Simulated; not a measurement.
# TiOs (Pm-3m): reference runs

How does TiOs come out in PBEsol? The cell is run as given and disturbed.

Everything below comes from runs of the program. Logs are shortened: lines on timing, memory, paths and dates and some standing lists are left out, and cuts for length are marked.

## (1) Starting point

It takes space group Pm-3m (No. 221, cubic). The conventional cell has a = 3.080 Å, b = 3.080 Å, c = 3.080 Å, α = 90.00°, β = 90.00°, γ = 90.00°. Around Os (site symmetry m-3m) lie 8 Ti at 2.67 Å. Ti (site symmetry m-3m) is surrounded by 8 Os at 2.67 Å.

## (2) Single point, PBEsol

input.yaml

```yaml
crystal:
  lattice:
    - [3.08, 0.0, 0.0]
    - [0.0, 3.08, 0.0]
    - [0.0, 0.0, 3.08]
  atoms:
    - { symbol: Os, position: [0.0, 0.0, 0.0] }
    - { symbol: Ti, position: [0.5, 0.5, 0.5] }
hamiltonian:
  xc: pbesol
  pseudopotentials: { kind: paw }
kpoints:
  mp_grid: { grid: [9, 9, 9] }
scf:
  occupations: { method: fermi_dirac, width: 0.05 }
output:
  forces: true
  stress: true
  eigenvalues: true
```

Potentials or basis: built-in PAW.

The run is started by

```
$ dft run input.yaml --threads 2 --pin off --max-ram 5632MiB --backend cpu --events-out ev --progress --plain --runs-dir out
```

The program printed:

```text
Warning: RAYON_NUM_THREADS=2 ignored (pool sized by the plan → 2); use --threads N
Engine: dft, x86_64-unknown-linux-gnu
Pseudopotentials: kind: paw
Pseudopotential: Os, paw, valence charge 16, recommended cutoff 420 eV (normal), Os.paw
Pseudopotential: Ti, paw, valence charge 12, recommended cutoff 420 eV (normal), Ti.paw
Functional definition: PBEsol
  exchange = pbesol_x
  correlation = pbesol_c
Crystal: 2 atoms, lattice volume = 29.218 Å³
Basis set: ecut = 420 eV, 587 PW (Γ), exchange–correlation on 48×48×48 points (8 copies of the dense FFT grid, shifted against one another)
Bands: 18, of which v1, the nominal top of the filled ones, is band 14 counted from 1 (13 counted from 0)
Symmetry: 48 space group operations
Space group: Pm-3m (ITA 221), of the structure as read, at distance tolerance 3.1e-5 Å
k-points: 35 of 729
Non-local potential: Os, projectors of the file, l = 0: 3, l = 1: 2, l = 2: 2, l = 3: 1
Non-local potential: Ti, projectors of the file, l = 0: 3, l = 1: 2, l = 2: 3, l = 3: 1
PAW form: soft (Blöchl's): semilocal exchange-correlation on the pseudo side does not see the compensation charge
PAW frozen core: Os, regenerated for the run's functional, and the local potential with it (the file was generated under x = pbe(κ = 0.804, μ = 0.2195149727645171), c = pbe(β = 0.06672455060314922))
PAW frozen core: Ti, regenerated for the run's functional, and the local potential with it (the file was generated under x = pbe(κ = 0.804, μ = 0.2195149727645171), c = pbe(β = 0.06672455060314922))
PAW one-centre angular grid: Os, 590 points (default); XC on 64 Gauss nodes
PAW one-centre angular grid: Ti, 590 points (default); XC on 64 Gauss nodes
Initial density: superposition of atomic densities (neutral atoms: chi_scale 0, normalization atom), corrected by the library's trained network
Initial wavefunctions: pseudopotential atomic-orbital guess
Functional: x = pbesol(κ = 0.804, μ = 0.12345679012345678), c = pbesol(β = 0.046)
SCF iter   1: F=—  HF=-13726.350777 eV  |F-HF|=—  |Δ(HF+E_count)|=         —  Δρ=7.15e-3  dr2=1.68e-2  ethr=1.77e-3  ⟨swp⟩=4.0  Hψ=2517  notcnv=0
preconditioner: auto → none  [metal: Δε(μ)=0.042 eV  Ē_g=4.978 eV  σ=0.050 eV  W_gap=0.21  n_scr=6 (ndim 8)  ℏωp=23.8 eV  f_vac=0.000  D(μ)=0.82/eV (n_scr^D=6)  sad-step TF]
SCF iter   2: F=—  HF=-13726.349589 eV  |F-HF|=—  |Δ(HF+E_count)|=   1.19e-3  Δρ=4.28e-3  dr2=7.01e-3  ethr=5.99e-5  ⟨swp⟩=2.0  Hψ=1039  notcnv=0
SCF iter   3: F=—  HF=-13726.348781 eV  |F-HF|=—  |Δ(HF+E_count)|=   8.09e-4  Δρ=4.76e-4  dr2=6.15e-5  ethr=2.50e-5  ⟨swp⟩=2.0  Hψ=872  notcnv=0
SCF iter   4: F=—  HF=-13726.348768 eV  |F-HF|=—  |Δ(HF+E_count)|=   1.26e-5  Δρ=1.21e-4  dr2=2.91e-6  ethr=2.20e-7  ⟨swp⟩=2.1  Hψ=1086  notcnv=0
SCF iter   5: F=—  HF=-13726.348768 eV  |F-HF|=—  |Δ(HF+E_count)|=   4.05e-7  Δρ=2.67e-5  dr2=1.18e-7  ethr=1.04e-8  ⟨swp⟩=2.0  Hψ=946  notcnv=0
SCF iter   6: F=-13726.348768 eV  HF=-13726.348768 eV  |F-HF|=3.95e-10  |Δ(HF+E_count)|=   1.58e-8  Δρ=3.01e-6  dr2=1.76e-9  ethr=3.57e-10  ⟨swp⟩=4.6  Hψ=2386  notcnv=0
SCF 1 converged in 6 iterations: F = -13726.348768 eV  dr2 = 1.76e-9
SCF converged after 6 iterations
Free energy (F): -13726.348768 eV
Harris-Foulkes:  -13726.348768 eV  (|F-HF|=3.95e-10)
Internal energy: -13726.342640 eV  (E = F + TS)
E sigma→0 (E₀):  -13726.345704 eV
Entropy (-TS):   -0.006128 eV (-3.064 meV/atom)
Fermi energy:    20.136136 eV
--- Per-component energies (eV) ---
  E_band       = -227.893870
  E_kinetic    = 836.130288
  E_local      = -1583.254106  (includes V_loc(G=0)·N_el)
  E_nonlocal   = 8.520960
  E_hartree    = 649.497919
  E_xc         = -363.119519
  E_vxc        = -406.847756  (∫ρ·V_xc dr)
  E_paw        = -9901.663466  (= ΣΔE_a)
  E_vpaw       = -381.437131  (= ΣTr[D̂ρ^β])
  E_aug_tail   = 0.000028  (compensation charges beyond the density's cutoff)
  E_ewald      = -3372.842061
  E_core_change = 0.387317  (= ΣΔE_core)
  E_smearing   = -0.006128  (= −TS)
  E_closure    = 0.000000  (closes the sum)
  Σ components = -13726.348768   (vs F -13726.348768, Δ=0.00e0)
--- Forces (eV/Å), atoms counted from 1 ---
  atom   1  Os    -0.00000000    -0.00000000    -0.00000000
  atom   2  Ti     0.00000000     0.00000000    -0.00000000
  max |Σ_I F_I| component: 7.49e-30 eV/Å
--- Stress (GPa, compression-positive) ---
       -4.444547       0.000000       0.000000
        0.000000      -4.444547       0.000000
        0.000000       0.000000      -4.444547
  P = ⅓ Tr σ = -4.4445 GPa (-44.445 kbar)
--- Band table (eV; the first three rows and the last of 35) ---
  k-point 0: bands = ["-65.7277", "-36.5258", "-25.0902", "-25.0902", "-25.0902", "-12.7773", "-12.7773", "-12.7773", "11.6495", "14.8968", "14.8968", "18.8650", "18.8650", "18.8650", "22.0453", "22.0453", "23.8927", "23.8927"]
  k-point 1: bands = ["-65.7270", "-36.5238", "-25.1065", "-25.0881", "-25.0881", "-12.8081", "-12.7776", "-12.7776", "11.9184", "15.0245", "15.0996", "18.8160", "18.8160", "18.9641", "21.7736", "22.1403", "23.3359", "23.3359"]
  k-point 2: bands = ["-65.7253", "-36.5189", "-25.1474", "-25.0827", "-25.0827", "-12.8853", "-12.7784", "-12.7784", "12.6657", "15.3913", "15.6387", "18.7054", "18.7054", "19.2470", "21.0569", "22.3030", "22.3030", "22.3700"]
  k-point 34: bands = ["-65.7116", "-36.4624", "-25.2077", "-25.2067", "-25.2067", "-12.9764", "-12.9764", "-12.9726", "16.3940", "16.5467", "16.5467", "18.4360", "18.5483", "18.5483", "21.5725", "21.5725", "23.1602", "23.1602"]
```

It took 0.74 s on 2 threads of Intel Xeon Platinum 8375C at 2.90GHz (Ice Lake), shared host; peak memory 0.37 GiB.

Results:

* Free energy: -13726.3488 eV
* Pressure: -4.4 GPa
* Band gap on the k mesh: none (metal or under the smearing width)

Caveat: the PAW data sets come from PBE, with cores solved anew for the run's functional, which leaves a small shift of forces and pressure. Spin-orbit coupling is left out, which matters for the levels of Os.

## (3) Single point, PBEsol (atoms moved at random, drawn with an rms of 0.05 Å)

Changes to input.yaml since step 2:

```diff
@@ -6,4 +6,4 @@
   atoms:
-    - { symbol: Os, position: [0.0, 0.0, 0.0] }
-    - { symbol: Ti, position: [0.5, 0.5, 0.5] }
+    - { symbol: Os, position: [0.01376, 0.010043, 0.003364] }
+    - { symbol: Ti, position: [0.477287, 0.513424, 0.487312] }
 hamiltonian:
@@ -19 +19,5 @@
   eigenvalues: true
+  write_density: true
+  write_potential: true
+  elf: true
+  volumetric_format: npy
```

Potentials or basis: built-in PAW.

The run is started by

```
$ dft run input.yaml --threads 2 --pin off --max-ram 5632MiB --backend cpu --events-out ev --progress --plain --runs-dir out
```

The program printed:

```text
Warning: RAYON_NUM_THREADS=2 ignored (pool sized by the plan → 2); use --threads N
Engine: dft, x86_64-unknown-linux-gnu
Pseudopotentials: kind: paw
Pseudopotential: Os, paw, valence charge 16, recommended cutoff 420 eV (normal), Os.paw
Pseudopotential: Ti, paw, valence charge 12, recommended cutoff 420 eV (normal), Ti.paw
Functional definition: PBEsol
  exchange = pbesol_x
  correlation = pbesol_c
Crystal: 2 atoms, lattice volume = 29.218 Å³
Basis set: ecut = 420 eV, 587 PW (Γ), exchange–correlation on 48×48×48 points (8 copies of the dense FFT grid, shifted against one another)
Bands: 18, of which v1, the nominal top of the filled ones, is band 14 counted from 1 (13 counted from 0)
Symmetry: 1 space group operations
Space group: P1 (ITA 1), of the structure as read, at distance tolerance 3.1e-5 Å
k-points: 365 of 729 (time reversal used)
Non-local potential: Os, projectors of the file, l = 0: 3, l = 1: 2, l = 2: 2, l = 3: 1
Non-local potential: Ti, projectors of the file, l = 0: 3, l = 1: 2, l = 2: 3, l = 3: 1
PAW form: soft (Blöchl's): semilocal exchange-correlation on the pseudo side does not see the compensation charge
PAW frozen core: Os, regenerated for the run's functional, and the local potential with it (the file was generated under x = pbe(κ = 0.804, μ = 0.2195149727645171), c = pbe(β = 0.06672455060314922))
PAW frozen core: Ti, regenerated for the run's functional, and the local potential with it (the file was generated under x = pbe(κ = 0.804, μ = 0.2195149727645171), c = pbe(β = 0.06672455060314922))
PAW one-centre angular grid: Os, 590 points (default); XC on 64 Gauss nodes
PAW one-centre angular grid: Ti, 590 points (default); XC on 64 Gauss nodes
Initial density: superposition of atomic densities (neutral atoms: chi_scale 0, normalization atom), corrected by the library's trained network
Initial wavefunctions: pseudopotential atomic-orbital guess
Functional: x = pbesol(κ = 0.804, μ = 0.12345679012345678), c = pbesol(β = 0.046)
[... 12 lines left out ...]
Internal energy: -13726.290885 eV  (E = F + TS)
E sigma→0 (E₀):  -13726.293703 eV
Entropy (-TS):   -0.005634 eV (-2.817 meV/atom)
Fermi energy:    20.156523 eV
--- Per-component energies (eV) ---
  E_band       = -227.972989
  E_kinetic    = 836.462183
  E_local      = -1589.411145  (includes V_loc(G=0)·N_el)
  E_nonlocal   = 8.619606
  E_hartree    = 652.429679
  E_xc         = -363.190659
  E_vxc        = -406.941678  (∫ρ·V_xc dr)
  E_paw        = -9901.748492  (= ΣΔE_a)
  E_vpaw       = -381.559397  (= ΣTr[D̂ρ^β])
  E_aug_tail   = 0.000045  (compensation charges beyond the density's cutoff)
  E_ewald      = -3369.839419
  E_core_change = 0.387317  (= ΣΔE_core)
  E_smearing   = -0.005634  (= −TS)
  E_closure    = 0.000000  (closes the sum)
  Σ components = -13726.296520   (vs F -13726.296520, Δ=0.00e0)
--- Forces (eV/Å), atoms counted from 1 ---
  atom   1  Os    -0.77415601     0.07296811    -0.34580963
  atom   2  Ti     0.77407284    -0.07295942     0.34576841
  max |Σ_I F_I| component: 8.32e-5 eV/Å
--- Stress (GPa, compression-positive) ---
       -3.449339      -0.099975       0.467857
       -0.099975      -2.799637      -0.046639
        0.467857      -0.046639      -2.933162
  P = ⅓ Tr σ = -3.0607 GPa (-30.607 kbar)
--- Band table (eV; the first three rows and the last of 365) ---
  k-point 0: bands = ["-65.7282", "-36.5191", "-25.0972", "-25.0952", "-25.0896", "-12.7774", "-12.7715", "-12.7701", "11.6590", "14.8657", "14.9228", "18.7994", "18.8989", "18.8991", "21.9219", "22.0696", "23.8146", "23.8187"]
  k-point 1: bands = ["-65.7275", "-36.5172", "-25.1116", "-25.0933", "-25.0891", "-12.8023", "-12.7774", "-12.7705", "11.9280", "15.0170", "15.0966", "18.7577", "18.8490", "18.9810", "21.6475", "22.1246", "23.3666", "23.3784"]
  k-point 2: bands = ["-65.7259", "-36.5123", "-25.1520", "-25.0879", "-25.0844", "-12.8795", "-12.7775", "-12.7717", "12.6754", "15.3727", "15.6313", "18.6471", "18.7256", "19.2314", "20.9067", "22.2930", "22.3603", "22.5324"]
  k-point 364: bands = ["-65.7214", "-36.4969", "-25.2268", "-25.0959", "-25.0941", "-13.0114", "-12.7971", "-12.7881", "14.8416", "16.4377", "16.5033", "17.8161", "18.5052", "18.9183", "20.4737", "21.0982", "21.7829", "22.4391"]
```

rho_z.tsv:

```text
# z_ang	rho[e/angstrom^3]
# format = dft-planar-average/11
# lattice	3.080000000	0.000000000	0.000000000
# lattice	0.000000000	3.080000000	0.000000000
# lattice	0.000000000	0.000000000	3.080000000
# sites	2
# site	76	0.042380800	0.030932440	0.010361120
# site	22	1.470043960	1.581345920	1.500920960
0.000000	1.419784e0
0.128333	1.395406e0
0.256667	1.299972e0
0.385000	1.124192e0
0.513333	8.991853e-1
0.641667	6.935042e-1
[... 16 lines left out ...]
2.823333	1.269775e0
2.951667	1.382087e0
```

It took 8.8 s on 2 threads of Intel Xeon Platinum 8375C at 2.90GHz (Ice Lake), shared host; peak memory 0.56 GiB.

What came out:

* Free energy: -13726.2965 eV
* Pressure: -3.1 GPa
* Largest force: 0.851 eV/Å
* Band gap on the k mesh: none (metal or under the smearing width)

Forces in eV/Å, atoms in the order of the input:
```
Os  -0.774  0.073 -0.346
Ti   0.774 -0.073  0.346
```

Stress tensor (GPa, compression positive):
```
-3.45 -0.10  0.47
-0.10 -2.80 -0.05
 0.47 -0.05 -2.93
```

Caveat: the PAW data sets come from PBE, with cores solved anew for the run's functional, which leaves a small shift of forces and pressure. The run has no spin-orbit coupling, so splittings on Os are missing.
